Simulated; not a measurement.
# NaFeO2 (R-3m): notebook

Runs on NaFeO2. Level: PBEsol. Tasks: single point, equation of state.

All numbers are computed with an electronic-structure code; they aren't measurements. Logs are shortened: lines on timing, memory, paths and dates and some standing lists are left out, and cuts for length are marked.

### Step 1. The crystal as given

Symmetry: R-3m, No. 166, trigonal system. The conventional cell has a = 3.018 Å, b = 3.018 Å, c = 16.011 Å, α = 90.00°, β = 90.00°, γ = 120.00°. Fe (site symmetry -3m) has 6 O at 2.06 Å as nearest neighbours. Na (site symmetry -3m) has 6 O at 2.35 Å as nearest neighbours. Around O (site symmetry 3m) lie 3 Fe at 2.06 Å and 3 Na at 2.35 Å.

The cell is a database's computed one.

### Step 2. Single point, PBEsol, collinear spin, ferromagnetic start, 9.89 Å³/atom (volume scaled by 0.94)

The moment here breaks from that of the other volumes: this run ended in another magnetic state.

Input file input.yaml:

```yaml
crystal:
  lattice:
    - [1.4781983715, 0.8534382277, 5.2281046622]
    - [-1.4781983715, 0.8534382277, 5.2281046622]
    - [0.0, -1.7068764554, 5.2281046622]
  atoms:
    - { symbol: Fe, position: [0.5, 0.5, 0.5], spin: 3.0 }
    - { symbol: Na, position: [0.0, 0.0, 0.0] }
    - { symbol: O, position: [0.23486116, 0.23486116, 0.23486116] }
    - { symbol: O, position: [0.76513884, 0.76513884, 0.76513884] }
kpoints:
  mp_grid: { grid: [10, 10, 10] }
scf:
  occupations: { method: fermi_dirac, width: 0.05 }
hamiltonian:
  xc: pbesol
  pseudopotentials: { kind: all_electron, lapw: { basis_error: 0.002 } }
magnetization:
  spin_polarized: true
output:
  forces: true
  stress: true
  eigenvalues: true
```

Potentials or basis: all-electron LAPW, scalar-relativistic.

The run is started by

```
dft run input.yaml --threads 4 --pin off --max-ram 12288MiB --backend cpu --events-out ev --progress --plain --runs-dir out
```

Log:

```text
Warning: RAYON_NUM_THREADS=4 ignored (pool sized by the plan → 4); use --threads N
LAPW: plane waves up to 9.898 Å⁻¹, error target 2.0e-3 eV per atom; small_component_spin mean_spin; O in spheres of 0.911 Å, 8 of its electrons in bands, Dirac shells []; Na in spheres of 1.103 Å, 9 of its electrons in bands, Dirac shells []; Fe in spheres of 1.103 Å, 16 of its electrons in bands, Dirac shells [] (how accurate: hamiltonian.pseudopotentials.lapw.basis_error, Limitations)
Engine: dft, x86_64-unknown-linux-gnu
Pseudopotentials: kind: all_electron
Pseudopotential: Fe, LAPW, valence charge 16, lapw/all_electron/scalar/gaussian/Fe, Koelling and Harmon's equation, gaussian nucleus
Pseudopotential: Na, LAPW, valence charge 9, lapw/all_electron/scalar/gaussian/Na, Koelling and Harmon's equation, gaussian nucleus
Pseudopotential: O, LAPW, valence charge 8, lapw/all_electron/scalar/gaussian/O, Koelling and Harmon's equation, gaussian nucleus
Functional definition: PBEsol
  exchange = pbesol_x
  correlation = pbesol_c
Crystal: 4 atoms, lattice volume = 39.573 Å³
Basis set: ecut = 373.2525028722908 eV, 659 PW (Γ), FFT grids on a1−a3, a2−a3, a3, exchange–correlation at level 2
Bands: 27, of which v1, the nominal top of the filled ones, is band 21 counted from 1 (20 counted from 0)
Symmetry: 12 space group operations
Space group: R-3m (ITA 166), of the structure as read, at distance tolerance 3.4e-5 Å
Magnetic group: BNS 166.97 (UNI 1327), of the structure as read, at distance tolerance 3.4e-5 Å
k-points: 116 of 1000
Non-local potential: Fe, projectors of the file, none
Non-local potential: Na, projectors of the file, none
Non-local potential: O, projectors of the file, none
Initial density: superposition of atomic densities (chi_scale 0.1, normalization cell, long waves kept (reshape's long-wave potential 0.14 eV rms))
Starting moments: Σ|m| = 3 μB on 1 of 4 sites
Initial wavefunctions: plane waves of lowest kinetic energy (no species holds an atomic orbital)
Functional: x = pbesol(κ = 0.804, μ = 0.12345679012345678), c = pbesol(β = 0.046)
iter 1 solved again at ethr=1.65e-2 eV; its pass at ethr=1.00e-1 eV (dr2=6.77e0 eV) is discarded
SCF iter   1: F=—  HF=-43098.635682 eV  |F-HF|=—  |Δ(HF+E_count)|=         —  Δρ=8.92e-2 (↑6.94e-2 ↓8.92e-2)  dr2=6.77e0  dr2_m=9.88e-1  M=4.999 μB ∫|m|=4.999 μB  β_m=0.30  ethr=1.65e-2  ⟨swp⟩=2.0  Hψ=40599  notcnv=0
Mixer restart at iter 1: flushing history
preconditioner: auto → none  [insulator: Δε(μ)=0.392 eV  Ē_g=16.981 eV  σ=0.050 eV  W_gap=0.96  n_scr=16 (ndim 8)  ℏωp=30.7 eV  f_vac=0.000  D(μ)=0.03/eV (n_scr^D=0)  ε∞_Penn≈4.3]
SCF iter   2: F=—  HF=-43096.022508 eV  |F-HF|=—  |Δ(HF+E_count)|=    2.61e0  Δρ=4.04e-2 (↑1.69e-2 ↓4.04e-2)  dr2=9.11e-1  dr2_m=2.33e-1  M=2.634 μB ∫|m|=2.644 μB  β_m=0.26  ethr=1.65e-2  ⟨swp⟩=2.0  Hψ=18802  notcnv=0
preconditioner: auto → Kerker (q_TF=auto, 2.744 Å⁻¹)  [metal: Δε(μ)=0.007 eV  Ē_g=16.113 eV  σ=0.050 eV  W_gap=0.04  n_scr=16 (ndim 8)  ℏωp=30.7 eV  f_vac=0.003  D(μ)=4.45/eV (n_scr^D=60)]
spin=Collinear: Kerker preconditioning applied to the charge; magnetization (m = ρ↑ − ρ↓) channel mixes plain (no charge-response kernel on spin).
SCF iter   3: F=—  HF=-43096.040247 eV  |F-HF|=—  |Δ(HF+E_count)|=   1.77e-2  Δρ=2.34e-2 (↑2.34e-2 ↓2.19e-2)  dr2=4.57e-1  dr2_m=9.96e-2  M=4.045 μB ∫|m|=4.045 μB  β_m=0.35  ethr=2.22e-3  ⟨swp⟩=2.0  Hψ=19261  notcnv=0
SCF iter   4: F=—  HF=-43096.003825 eV  |F-HF|=—  |Δ(HF+E_count)|=         —  Δρ=1.82e-2 (↑1.82e-2 ↓1.77e-2)  dr2=2.72e-1  dr2_m=6.73e-2  M=4.129 μB ∫|m|=4.129 μB  β_m=0.52  ethr=1.12e-3  ⟨swp⟩=2.0  Hψ=19027  notcnv=0
the basis was enlarged: its passes take 455.2 KiB over the memory plan, 4 of 4 planned eigensolver slots
SCF iter   5: F=—  HF=-43095.929480 eV  |F-HF|=—  |Δ(HF+E_count)|=         —  Δρ=5.48e-3 (↑2.69e-3 ↓5.48e-3)  dr2=8.40e-2  dr2_m=2.17e-3  M=3.740 μB ∫|m|=3.743 μB  β_m=0.52  ethr=6.65e-4  ⟨swp⟩=2.0  Hψ=18976  notcnv=0
[... 33 lines left out ...]
SCF iter   5: F=—  HF=-43096.026687 eV  |F-HF|=—  |Δ(HF+E_count)|=   4.60e-4  Δρ=3.81e-4 (↑1.68e-4 ↓3.81e-4)  dr2=1.78e-4  dr2_m=5.33e-6  M=1.000 μB ∫|m|=1.047 μB  ethr=2.44e-6  ⟨swp⟩=2.0  Hψ=17882  notcnv=0
iter 6 solved again at ethr=1.30e-8 eV; its pass at ethr=1.42e-6 eV (dr2=5.32e-6 eV) is discarded
SCF iter   6: F=—  HF=-43096.026638 eV  |F-HF|=—  |Δ(HF+E_count)|=   4.94e-5  Δρ=7.37e-5 (↑1.59e-5 ↓7.37e-5)  dr2=5.32e-6  dr2_m=3.61e-7  M=1.000 μB ∫|m|=1.048 μB  ethr=1.30e-8  ⟨swp⟩=2.0  Hψ=30421  notcnv=0
[... 1 line left out ...]
SCF iter   8: F=-43096.026637 eV  HF=-43096.026637 eV  |F-HF|=3.93e-10  |Δ(HF+E_count)|=   6.15e-8  Δρ=4.03e-7 (↑4.03e-7 ↓2.65e-7)  dr2=3.32e-10  dr2_m=1.45e-11  M=1.000 μB ∫|m|=1.048 μB  ethr=4.00e-10  ⟨swp⟩=2.0  Hψ=17878  notcnv=0
this SCF's setup event announced max_iter 8: a cap that the engine derives, which gives way to 177 iterations because this look along open shells stands lower than the state that it set out from. From here on the SCF can send more iterations than it announced.
iter 9 did not close the SCF: its close was put off for a basis of augmented plane waves that was refined there (scf_convergence_deferred on its scf_iter line)
SCF iter   9: F=-43096.026637 eV  HF=-43096.026637 eV  |F-HF|=3.42e-10  |Δ(HF+E_count)|=   3.77e-9  Δρ=4.11e-7 (↑4.11e-7 ↓2.88e-7)  dr2=3.81e-10  dr2_m=1.59e-11  M=1.000 μB ∫|m|=1.048 μB  ethr=1.01e-11 (applied; sched 1.00e-12)  ⟨swp⟩=3.0  Hψ=20792  notcnv=0
SCF iter  10: F=—  HF=-43096.026980 eV  |F-HF|=—  |Δ(HF+E_count)|=         —  Δρ=1.79e-6 (↑1.79e-6 ↓1.22e-6)  dr2=8.58e-10  dr2_m=5.50e-10  M=1.000 μB ∫|m|=1.048 μB  ethr=8.56e-12 (applied; sched 1.60e-12)  ⟨swp⟩=2.0  Hψ=17878  notcnv=0
the basis was enlarged: its passes take 1.3 MiB over the memory plan, 4 of 4 planned eigensolver slots
SCF iter  11: F=—  HF=-43096.026983 eV  |F-HF|=—  |Δ(HF+E_count)|=   3.24e-6  Δρ=2.68e-6 (↑2.68e-6 ↓2.07e-6)  dr2=1.17e-8  dr2_m=9.43e-11  M=1.000 μB ∫|m|=1.048 μB  ethr=5.04e-9  ⟨swp⟩=2.0  Hψ=17878  notcnv=0
SCF iter  12: F=-43096.026983 eV  HF=-43096.026983 eV  |F-HF|=3.06e-9  |Δ(HF+E_count)|=   2.76e-8  Δρ=6.23e-7 (↑4.67e-7 ↓6.23e-7)  dr2=6.47e-10  dr2_m=3.66e-11  M=1.000 μB ∫|m|=1.049 μB  ethr=3.27e-10  ⟨swp⟩=2.0  Hψ=17878  notcnv=0
SCF iter  13: F=-43096.026983 eV  HF=-43096.026983 eV  |F-HF|=1.55e-9  |Δ(HF+E_count)|=  4.58e-10  Δρ=7.01e-7 (↑5.57e-7 ↓7.01e-7)  dr2=9.32e-10  dr2_m=4.68e-11  M=1.000 μB ∫|m|=1.049 μB  ethr=1.01e-11 (applied; sched 1.58e-12)  ⟨swp⟩=3.0  Hψ=20823  notcnv=0
SCF 2 converged in 13 iterations: F = -43096.026983 eV  dr2 = 9.32e-10
iter 1 solved again at ethr=2.27e-12 eV; its pass at ethr=1.00e-1 eV (dr2=9.32e-10 eV) is discarded
SCF iter   1: F=—  HF=-43096.026983 eV  |F-HF|=—  |Δ(HF+E_count)|=         —  Δρ=7.01e-7 (↑5.58e-7 ↓7.01e-7)  dr2=9.29e-10  dr2_m=4.69e-11  M=1.000 μB ∫|m|=1.049 μB  β_m=0.30  ethr=1.02e-11 (applied; sched 2.27e-12)  ⟨swp⟩=8.5  Hψ=32793  notcnv=0
the basis was enlarged: its passes take 1.3 MiB over the memory plan, 4 of 4 planned eigensolver slots
preconditioner: auto → Kerker (q_TF=auto, 2.744 Å⁻¹)  [metal: Δε(μ)=0.011 eV  Ē_g=16.382 eV  σ=0.050 eV  W_gap=0.06  n_scr=16 (ndim 8)  ℏωp=30.7 eV  f_vac=0.062  D(μ)=3.77/eV (n_scr^D=42)]
spin=Collinear: Kerker preconditioning applied to the charge; magnetization (m = ρ↑ − ρ↓) channel mixes plain (no charge-response kernel on spin).
SCF iter   2: F=-43096.026983 eV  HF=-43096.026983 eV  |F-HF|=1.44e-9  |Δ(HF+E_count)|=  2.55e-10  Δρ=6.88e-7 (↑6.88e-7 ↓6.49e-7)  dr2=1.71e-9  dr2_m=2.37e-11  M=1.000 μB ∫|m|=1.049 μB  ethr=8.56e-12 (applied; sched 2.27e-12)  ⟨swp⟩=2.0  Hψ=17878  notcnv=0
SCF 3 converged in 2 iterations: F = -43096.026983 eV  dr2 = 1.71e-9
at 2 of the mixer's solves, all of them in the SCFs whose states led to this one, it left a direction of its history that read negative out of its fit and stepped the other way along it
SCF converged after 2 iterations
Magnetization: 1.0002 μB (21.0001 up, 19.9999 down)
Absolute magnetization: 1.0485 μB (∫|ρ↑−ρ↓|)
Spin contamination: 0.0165 ħ² per cell (⟨S²⟩ above its minimum at these occupations)
Per-site moments (μB) at R_I (Å): [(0.9725545647621967, 1.103363497865795), (-8.0758577762019e-5, 1.103363497865795), (0.004305300080845509, 0.9109445013846119), (0.004305300080845509, 0.9109445013846119)]
Free energy (F): -43096.026983 eV
Harris-Foulkes:  -43096.026983 eV  (|F-HF|=1.44e-9)
Internal energy: -43095.996226 eV  (E = F + TS)
E sigma→0 (E₀):  -43096.011605 eV
Entropy (-TS):   -0.030757 eV (-7.689 meV/atom)
Fermi energy:    10.677168 eV
--- Per-component energies (eV) ---
  E_band       = -2458.738657
  E_kinetic    = 43551.244670
  E_xc         = -2320.382969
  E_electrostatic = -84326.857928  (all electrons and nuclei)
  E_smearing   = -0.030757  (= −TS)
  E_closure    = 0.000000  (closes the sum)
  E_atoms      = -43068.882182  (free atoms, spherical and without spin; not in F)
  Σ components = -43096.026983   (vs F -43096.026983, Δ=0.00e0)
  Basis errors (estimates in eV, not in F): energy 7.0e-4 per atom: plane waves 5.8e-4 (3.3e-4 summed), levels above the bands 1.3e-104, relativity 3.8e-8, radial functions 1.2e-4, core shells 1.6e-7; eigenvalues (radial functions only) 2.1e-5; not estimated: angular momenta, meshes, grids; target (lapw.basis_error) 2.0e-3; muffin-tin radii O 0.911 Å, Na 1.103 Å, Fe 1.103 Å
--- Forces (eV/Å), atoms counted from 1 ---
  atom   1  Fe     0.00000000    -0.00000000     0.00000000
  atom   2  Na     0.00000000     0.00000000     0.00000000
  atom   3  O      0.00000000    -0.00000000    -1.54951211
  atom   4  O      0.00000000     0.00000000     1.54951211
  max |Σ_I F_I| component: 5.78e-19 eV/Å
--- Stress (GPa, compression-positive) ---
      -14.467368       0.000000       0.000000
        0.000000     -14.467368      -0.000000
        0.000000      -0.000000     -11.534990
  P = ⅓ Tr σ = -13.4899 GPa (-134.899 kbar)
--- Band table (eV; the first three rows and the last of 232) ---
  k-point 0 ↑: bands = ["-494.2955", "-494.2955", "-77.1694", "-43.4518", "-43.2797", "-43.2797", "-40.4736", "-12.6829", "-12.4750", "-12.4750", "-9.2149", "-7.6944", "3.5905", "5.2936", "5.2936", "7.7135", "7.9828", "7.9828", "8.9943", "8.9943", "9.3822", "11.8028", "11.8028", "13.7387", "17.5610", "19.7887", "26.7977"]
[... 3 lines left out ...]
```

It took 2.8 min on 4 threads of AMD EPYC 7B13 (Zen 3), shared host; peak memory 1.6 GiB.

Results:

| Item | Value |
| --- | --- |
| Free energy | -43096.0270 eV |
| Pressure | -13.5 GPa |
| Largest force | 1.550 eV/Å |
| Band gap on the k mesh | none (metal or under the smearing width) |
| Net moment | 1.00 μB per cell |
| Absolute moment | 1.05 μB per cell |
| Site moments | Fe +0.97; Na -0.00; O +0.00 μB |

Caveat: a cell with one magnetic atom can't hold antiferromagnetic order, which such compounds often take; semilocal functionals often make such compounds metallic where correlation or magnetic order opens a gap, which also shifts bond lengths; forces of over 1 eV/Å show positions far from the minimum, so gaps and moduli don't describe the material at rest.

### Step 3. Single point, PBEsol, collinear spin, ferromagnetic start, 10.10 Å³/atom (volume scaled by 0.96)

The moment here breaks from that of the other volumes: this run ended in another magnetic state.

input.yaml, as its differences from that of step 2:

```diff
@@ -2,5 +2,5 @@
   lattice:
-    - [1.4781983715, 0.8534382277, 5.2281046622]
-    - [-1.4781983715, 0.8534382277, 5.2281046622]
-    - [0.0, -1.7068764554, 5.2281046622]
+    - [1.4886085622, 0.8594485541, 5.2649235138]
+    - [-1.4886085622, 0.8594485541, 5.2649235138]
+    - [0.0, -1.7188971082, 5.2649235138]
   atoms:
```

Potentials or basis: all-electron LAPW, scalar-relativistic.

The run is started by

```
dft run input.yaml --threads 4 --pin off --max-ram 12288MiB --backend cpu --events-out ev --progress --plain --runs-dir out
```

It took 3.3 min on 4 threads of AMD EPYC 7B13 (Zen 3), shared host; peak memory 1.6 GiB.

It converged, with:

| Item | Value |
| --- | --- |
| Free energy | -43095.9493 eV |
| Pressure | -16.0 GPa |
| Largest force | 1.647 eV/Å |
| Band gap on the k mesh | none (metal or under the smearing width) |
| Net moment | 1.00 μB per cell |
| Absolute moment | 1.06 μB per cell |
| Site moments | Fe +0.98; Na -0.00; O +0.00 μB |

Caveat: a cell with one magnetic atom can't hold antiferromagnetic order, which such compounds often take; semilocal functionals often make such compounds metallic where correlation or magnetic order opens a gap, which also shifts bond lengths; forces of over 1 eV/Å show positions far from the minimum, so gaps and moduli don't describe the material at rest.

### Step 4. Single point, PBEsol, collinear spin, ferromagnetic start, 10.31 Å³/atom (volume scaled by 0.98)

input.yaml, as its differences from that of step 3:

```diff
@@ -2,5 +2,5 @@
   lattice:
-    - [1.4886085622, 0.8594485541, 5.2649235138]
-    - [-1.4886085622, 0.8594485541, 5.2649235138]
-    - [0.0, -1.7188971082, 5.2649235138]
+    - [1.4988751526, 0.8653759728, 5.3012344785]
+    - [-1.4988751526, 0.8653759728, 5.3012344785]
+    - [0.0, -1.7307519457, 5.3012344785]
   atoms:
```

The run is started by

```
dft run input.yaml --threads 4 --pin off --max-ram 12288MiB --backend cpu --events-out ev --progress --plain --runs-dir out
```

Wall time 31 s (4 threads of AMD EPYC 7B13 (Zen 3), shared host); peak memory 1.1 GiB.

It converged, with:

- Free energy: -43095.9582 eV
- Pressure: 1.9 GPa
- Largest force: 0.014 eV/Å
- Band gap on the k mesh: none (metal or under the smearing width)
- Net moment: 4.69 μB per cell
- Absolute moment: 4.70 μB per cell
- Site moments: Fe +3.86; Na +0.01; O +0.33 μB

Caveat: a cell with one magnetic atom can't hold antiferromagnetic order, which such compounds often take; semilocal functionals often make such compounds metallic where correlation or magnetic order opens a gap, which also shifts bond lengths.

### Step 5. Single point, PBEsol, collinear spin, ferromagnetic start, 10.52 Å³/atom

input.yaml, as its differences from that of step 4:

```diff
@@ -2,5 +2,5 @@
   lattice:
-    - [1.4988751526, 0.8653759728, 5.3012344785]
-    - [-1.4988751526, 0.8653759728, 5.3012344785]
-    - [0.0, -1.7307519457, 5.3012344785]
+    - [1.5090029946, 0.8712232851, 5.337054717]
+    - [-1.5090029946, 0.8712232851, 5.337054717]
+    - [0.0, -1.7424465703, 5.337054717]
   atoms:
```

The run is started by

```
dft run input.yaml --threads 4 --pin off --max-ram 12288MiB --backend cpu --events-out ev --progress --plain --runs-dir out
```

It took 30 s on 4 threads of AMD EPYC 7B13 (Zen 3), shared host; peak memory 1.1 GiB.

Results (log left out):

```
Free energy            : -43095.9612 eV
Pressure               : -0.7 GPa
Largest force          : 0.098 eV/Å
Band gap on the k mesh : none (metal or under the smearing width)
Net moment             : 4.79 μB per cell
Absolute moment        : 4.79 μB per cell
Site moments           : Fe +3.92; Na +0.01; O +0.35 μB
```

Caveat: a cell with one magnetic atom can't hold antiferromagnetic order, which such compounds often take; semilocal functionals often make such compounds metallic where correlation or magnetic order opens a gap, which also shifts bond lengths.

### Step 6. Single point, PBEsol, collinear spin, ferromagnetic start, 10.74 Å³/atom (volume scaled by 1.02)

input.yaml, as its differences from that of step 5:

```diff
@@ -2,5 +2,5 @@
   lattice:
-    - [1.5090029946, 0.8712232851, 5.337054717]
-    - [-1.5090029946, 0.8712232851, 5.337054717]
-    - [0.0, -1.7424465703, 5.337054717]
+    - [1.5189966832, 0.8769931439, 5.3724004803]
+    - [-1.5189966832, 0.8769931439, 5.3724004803]
+    - [0.0, -1.7539862879, 5.3724004803]
   atoms:
```

Potentials or basis: all-electron LAPW, scalar-relativistic.

The run is started by

```
dft run input.yaml --threads 4 --pin off --max-ram 12288MiB --backend cpu --events-out ev --progress --plain --runs-dir out
```

It took 29 s on 4 threads of AMD EPYC 7B13 (Zen 3), shared host; peak memory 1.1 GiB.

It converged, with:

| Property | Result |
| --- | --- |
| Free energy | -43095.9509 eV |
| Pressure | -3.2 GPa |
| Largest force | 0.216 eV/Å |
| Band gap on the k mesh | none (metal or under the smearing width) |
| Net moment | 4.85 μB per cell |
| Absolute moment | 4.86 μB per cell |
| Site moments | Fe +3.96; Na +0.01; O +0.36 μB |

Caveat: a cell with one magnetic atom can't hold antiferromagnetic order, which such compounds often take; semilocal functionals often make such compounds metallic where correlation or magnetic order opens a gap, which also shifts bond lengths.

### Step 7. Single point, PBEsol, collinear spin, ferromagnetic start, 10.95 Å³/atom (volume scaled by 1.04)

input.yaml, as its differences from that of step 6:

```diff
@@ -2,5 +2,5 @@
   lattice:
-    - [1.5189966832, 0.8769931439, 5.3724004803]
-    - [-1.5189966832, 0.8769931439, 5.3724004803]
-    - [0.0, -1.7539862879, 5.3724004803]
+    - [1.5288605744, 0.8826880641, 5.4072871752]
+    - [-1.5288605744, 0.8826880641, 5.4072871752]
+    - [0.0, -1.7653761284, 5.4072871752]
   atoms:
```

The run is started by

```
dft run input.yaml --threads 4 --pin off --max-ram 12288MiB --backend cpu --events-out ev --progress --plain --runs-dir out
```

Run time: 29 s. Hardware: 4 threads of AMD EPYC 7B13 (Zen 3), shared host; peak memory 1.1 GiB.

Results (log left out):

```
Free energy            : -43095.9279 eV
Pressure               : -5.5 GPa
Largest force          : 0.331 eV/Å
Band gap on the k mesh : none (metal or under the smearing width)
Net moment             : 4.90 μB per cell
Absolute moment        : 4.90 μB per cell
Site moments           : Fe +3.98; Na +0.01; O +0.37 μB
```

Caveat: a cell with one magnetic atom can't hold antiferromagnetic order, which such compounds often take; semilocal functionals often make such compounds metallic where correlation or magnetic order opens a gap, which also shifts bond lengths.

### Step 8. Single point, PBEsol, collinear spin, ferromagnetic start, 11.16 Å³/atom (volume scaled by 1.06)

input.yaml, as its differences from that of step 7:

```diff
@@ -2,5 +2,5 @@
   lattice:
-    - [1.5288605744, 0.8826880641, 5.4072871752]
-    - [-1.5288605744, 0.8826880641, 5.4072871752]
-    - [0.0, -1.7653761284, 5.4072871752]
+    - [1.5385988024, 0.8883104327, 5.4417294234]
+    - [-1.5385988024, 0.8883104327, 5.4417294234]
+    - [0.0, -1.7766208655, 5.4417294234]
   atoms:
```

The run is started by

```
dft run input.yaml --threads 4 --pin off --max-ram 12288MiB --backend cpu --events-out ev --progress --plain --runs-dir out
```

Run time: 30 s. Hardware: 4 threads of AMD EPYC 7B13 (Zen 3), shared host; peak memory 1.1 GiB.

Results (log left out):

```yaml
Free_energy: -43095.8932 eV
Pressure: -7.7 GPa
Largest_force: 0.442 eV/Å
Band_gap_on_the_k_mesh: none (metal or under the smearing width)
Net_moment: 4.93 μB per cell
Absolute_moment: 4.93 μB per cell
Site_moments: Fe +4.00; Na +0.01; O +0.37 μB
```

Caveat: a cell with one magnetic atom can't hold antiferromagnetic order, which such compounds often take; semilocal functionals often make such compounds metallic where correlation or magnetic order opens a gap, which also shifts bond lengths.

### Step 9. Equation of state, PBEsol, collinear spin, ferromagnetic start

Potentials or basis: all-electron LAPW, scalar-relativistic.

This step only gathers the single runs of the series.

What came out:

- Equilibrium volume: 10.66 Å³/atom (rough: see the caveat)
- Bulk modulus at fixed shape and positions: 124 GPa (rough)

Energy against volume, from the lowest point:
| volume (Å³/atom) | energy (meV/atom) |
| --- | --- |
| 9.893 | 0.00 |
| 10.104 | 19.43 |
| 10.314 | 17.20 |
| 10.525 | 16.43 |
| 10.735 | 19.02 |
| 10.946 | 24.77 |
| 11.156 | 33.45 |

Caveat: the fit is doubtful: noisy points or a state that changes with volume; the fit of the energies and the printed pressures disagree; the cell was scaled at fixed shape and fractional positions, which overstates the stiffness of a crystal with free parameters, most of all of layers and chains.
